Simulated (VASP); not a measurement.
Here is a VASP 6.6.1 calculation.

INCAR

```
SYSTEM = VS2
ALGO = Normal
EDIFF = 1E-7
ENCUT = 900
GGA = PE
ISIF = 2
ISMEAR = -1
ISPIN = 2
LASPH = .True.
LCHARG = .False.
LMAXMIX = 4
LORBIT = 11
LREAL = .False.
LWAVE = .False.
MAGMOM = 2 0 0
NBANDS = 24
NELM = 100
PREC = Accurate
SIGMA = 0.05
```

Contents of KPOINTS:

```
k-points
0
Gamma
  7 7 4
  0 0 0
```

The input POSCAR:

```
VS2
1.0
    3.2696652275      0.0000000000      0.0000000000
   -1.6348326138      2.8316131489      0.0000000000
    0.0000000000      0.0000000000      5.9330717700
V S
1 2
Direct
    0.0000000000      0.0000000000      0.0000000000
    0.3333333333      0.6666666667      0.2393766700
    0.6666666667      0.3333333333      0.7606233300
```

Contents of KPOINTS_OPT:

```
path GMKGALHA,LM,KH
20
line-mode
reciprocal
 0.0000000000  0.0000000000  0.0000000000  G
 0.5000000000  0.0000000000  0.0000000000  M

 0.5000000000  0.0000000000  0.0000000000  M
 0.3333333333  0.3333333333  0.0000000000  K

 0.3333333333  0.3333333333  0.0000000000  K
 0.0000000000  0.0000000000  0.0000000000  G

 0.0000000000  0.0000000000  0.0000000000  G
 0.0000000000  0.0000000000  0.5000000000  A

 0.0000000000  0.0000000000  0.5000000000  A
 0.5000000000  0.0000000000  0.5000000000  L

 0.5000000000  0.0000000000  0.5000000000  L
 0.3333333333  0.3333333333  0.5000000000  H

 0.3333333333  0.3333333333  0.5000000000  H
 0.0000000000  0.0000000000  0.5000000000  A

 0.5000000000  0.0000000000  0.5000000000  L
 0.5000000000  0.0000000000  0.0000000000  M

 0.3333333333  0.3333333333  0.0000000000  K
 0.3333333333  0.3333333333  0.5000000000  H
```

Potentials or basis: VASP PAW PBE potentials, release 64 (V_sv, S).

Command:

```console
$ cat potpaw_PBE.64/V_sv/POTCAR potpaw_PBE.64/S/POTCAR > POTCAR
$ mpirun -np 1 vasp_std > vasp.out
```

Q: Estimate the band gap along the path.

A: None (metal or under the smearing width).

Q: Estimate the largest force.

A: 0.176 eV/Å.

Stress tensor (GPa, compression positive):
```
-2.53  0.00  0.00
 0.00 -2.53  0.00
 0.00  0.00  2.52
```

Caveat: this functional lacks dispersion, which binds the layers, so the pressure and a relaxed spacing across them are unreliable.

Cost: the PBE band structure behind this (3 atoms in its input) took 7.6 min of wall time on one MPI rank of Intel Xeon Platinum 8259CL (Skylake/Cascade Lake). The host was shared with other jobs, which can slow a run.
